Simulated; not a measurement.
Input and command of a calculation (plane waves; scalar-relativistic PAW potentials unless the input names others):

```yaml
crystal:
  lattice:
    - [-2.3799, 2.518025, 2.418]
    - [2.46805, -2.518025, 2.50615]
    - [2.3799, 2.518025, -2.418]
  atoms:
    - { symbol: Ba, position: [0.0, 0.0, 0.0] }
basis:
  ecutwfc: 420
kpoints:
  mp_grid: { grid: [10, 10, 10] }
hamiltonian:
  xc: pbe
scf:
  occupations: { method: gaussian, width: 0.1 }
  max_iter: 100
output:
  forces: true
  eigenvalues: true
  stress: true
total_charge: 4
```

```bash
dft run input.yaml --threads 1 --pin off --max-ram 1331MiB --backend cpu --events-out ev --progress --plain --runs-dir out
```

Abridged log:
```
Pseudopotentials: kind: paw
Pseudopotential: Ba, paw, valence charge 10, recommended cutoff 420 eV (normal)
Functional definition: PBE
Crystal: 1 atom, lattice volume = 60.091 Å³
Basis set: ecut = 420 eV, 1167 PW (Γ), exchange–correlation on 60×60×60 points (8 copies of the dense FFT grid, shifted against one another)
Bands: 7, of which v1, the nominal top of the filled ones, is band 3 counted from 1 (2 counted from 0)
Symmetry: 4 space group operations
Space group: C2/m (ITA 12), of the structure as read, at distance tolerance 3.9e-5 Å
k-points: 282 of 1000
Initial density: superposition of atomic densities (neutral atoms scaled as one to the charged cell's electrons: chi_scale 0, normalization atom), corrected by the library's trained network
Initial wavefunctions: pseudopotential atomic-orbital guess
Functional: x = pbe(κ = 0.804, μ = 0.21951497), c = pbe(β = 0.06672455)
SCF iter   1: F=—  HF=-5949.907580 eV  |F-HF|=—  |Δ(HF+E_count)|=         —  Δρ=9.80e-2  dr2=9.72e0  ethr=1.77e-3  ⟨swp⟩=11.5  Hψ=35035  notcnv=0
SCF iter   2: F=—  HF=-5946.575426 eV  |F-HF|=—  |Δ(HF+E_count)|=    3.33e0  Δρ=7.17e-2  dr2=4.91e0  ethr=1.77e-3  ⟨swp⟩=3.0  Hψ=7051  notcnv=0
SCF iter   3: F=—  HF=-5945.266698 eV  |F-HF|=—  |Δ(HF+E_count)|=    1.31e0  Δρ=1.20e-1  dr2=5.98e0  ethr=1.77e-3  ⟨swp⟩=7.3  Hψ=12550  notcnv=0  defer=1
SCF iter   4: F=—  HF=-5944.358804 eV  |F-HF|=—  |Δ(HF+E_count)|=   9.08e-1  Δρ=6.49e-2  dr2=1.70e0  ethr=1.77e-3  ⟨swp⟩=5.5  Hψ=9555  notcnv=0  defer=11
SCF iter   5: F=—  HF=-5944.217852 eV  |F-HF|=—  |Δ(HF+E_count)|=   1.41e-1  Δρ=6.12e-2  dr2=1.56e0  ethr=1.77e-3  ⟨swp⟩=4.9  Hψ=5836  notcnv=0  defer=16
SCF iter   6: F=—  HF=-5944.291368 eV  |F-HF|=—  |Δ(HF+E_count)|=   7.35e-2  Δρ=7.27e-2  dr2=2.22e0  ethr=1.77e-3  ⟨swp⟩=6.5  Hψ=10682  notcnv=0  defer=24
SCF iter   7: F=—  HF=-5944.405991 eV  |F-HF|=—  |Δ(HF+E_count)|=   1.15e-1  Δρ=7.44e-2  dr2=2.26e0  ethr=1.77e-3  ⟨swp⟩=3.2  Hψ=4268  notcnv=0  defer=9
SCF iter   8: F=—  HF=-5944.225244 eV  |F-HF|=—  |Δ(HF+E_count)|=   1.81e-1  Δρ=3.75e-2  dr2=5.82e-1  ethr=1.77e-3  ⟨swp⟩=5.5  Hψ=8805  notcnv=0  defer=23
SCF iter   9: F=—  HF=-5944.203373 eV  |F-HF|=—  |Δ(HF+E_count)|=   2.19e-2  Δρ=2.28e-2  dr2=2.16e-1  ethr=1.77e-3  ⟨swp⟩=2.7  Hψ=3368  notcnv=0  defer=9
SCF iter  10: F=—  HF=-5944.191729 eV  |F-HF|=—  |Δ(HF+E_count)|=   1.16e-2  Δρ=5.21e-3  dr2=1.04e-2  ethr=1.77e-3  ⟨swp⟩=4.0  Hψ=6483  notcnv=0  defer=11
SCF iter  11: F=—  HF=-5944.192549 eV  |F-HF|=—  |Δ(HF+E_count)|=   8.20e-4  Δρ=7.11e-3  dr2=2.17e-2  ethr=1.74e-4  ⟨swp⟩=2.4  Hψ=3482  notcnv=0  defer=14
SCF iter  12: F=—  HF=-5944.191347 eV  |F-HF|=—  |Δ(HF+E_count)|=   1.20e-3  Δρ=1.60e-3  dr2=1.11e-3  ethr=1.74e-4  ⟨swp⟩=1.4  Hψ=2392  notcnv=0  defer=2
SCF iter  13: F=—  HF=-5944.191295 eV  |F-HF|=—  |Δ(HF+E_count)|=   5.18e-5  Δρ=4.36e-4  dr2=8.66e-5  ethr=1.85e-5  ⟨swp⟩=1.1  Hψ=2107  notcnv=0  defer=2
SCF iter  14: F=—  HF=-5944.191294 eV  |F-HF|=—  |Δ(HF+E_count)|=   8.64e-7  Δρ=1.06e-4  dr2=4.81e-6  ethr=1.44e-6  ⟨swp⟩=1.1  Hψ=2061  notcnv=0
SCF iter  15: F=-5944.191294 eV  HF=-5944.191294 eV  |F-HF|=7.73e-9  |Δ(HF+E_count)|=   1.08e-8  Δρ=6.39e-6  dr2=1.87e-8  ethr=1.67e-9  ⟨swp⟩=10.7  Hψ=26519  notcnv=0
the search or the solves at the SCF's close seem to have found levels that the self-consistency loop had missed (the run counts 1). By its estimate they hold under 1e-12 electrons; where the run keeps them, the occupations were computed again with them
SCF 1 converged in 15 iterations: F = -5944.191294 eV  dr2 = 1.87e-8
SCF converged after 15 iterations
Free energy (F): -5944.191294 eV
Harris-Foulkes:  -5944.191294 eV  (|F-HF|=7.73e-9)
Internal energy: -5944.077638 eV  (E = F + TS)
E sigma→0 (E₀):  -5944.134466 eV
Entropy (-TS):   -0.113657 eV (-113.657 meV/atom)
Fermi energy:    -11.392302 eV
--- Forces (eV/Å), atoms counted from 1 ---
  atom   1  Ba     0.00000000     0.00000000     0.00000000
--- Stress (GPa, compression-positive) ---
       17.416867       0.000000      -1.221978
        0.000000      17.020250       0.000000
       -1.221980       0.000000      17.118823
  P = ⅓ Tr σ = 17.1853 GPa (171.853 kbar)
```

**Question.** What is wrong with this input?

**Answer.** The fault is a net charge on a solid that should be neutral, 4 electrons a cell too few, offset by a uniform background, so that energy and pressure hang on that convention (total_charge: not typed → 4, the first being the value of the sound run). Setting it back cures it. The run converged all the same, with a total energy on another zero, pressure 17.19 GPa (with the neutralising background of the charged cell), largest force 0.000 eV/Å, no gap on the mesh, so convergence alone doesn't show that an input is right. A reference run from the same start on usual settings converged with pressure 0.49 GPa, largest force 0.000 eV/Å, no gap on the mesh.

Cost: of two timed runs behind this, the shorter took 14 s of wall time and the longer 27 s, on one thread (processor not recorded). Among them: PBE single point, 14 s. The program was a development build.
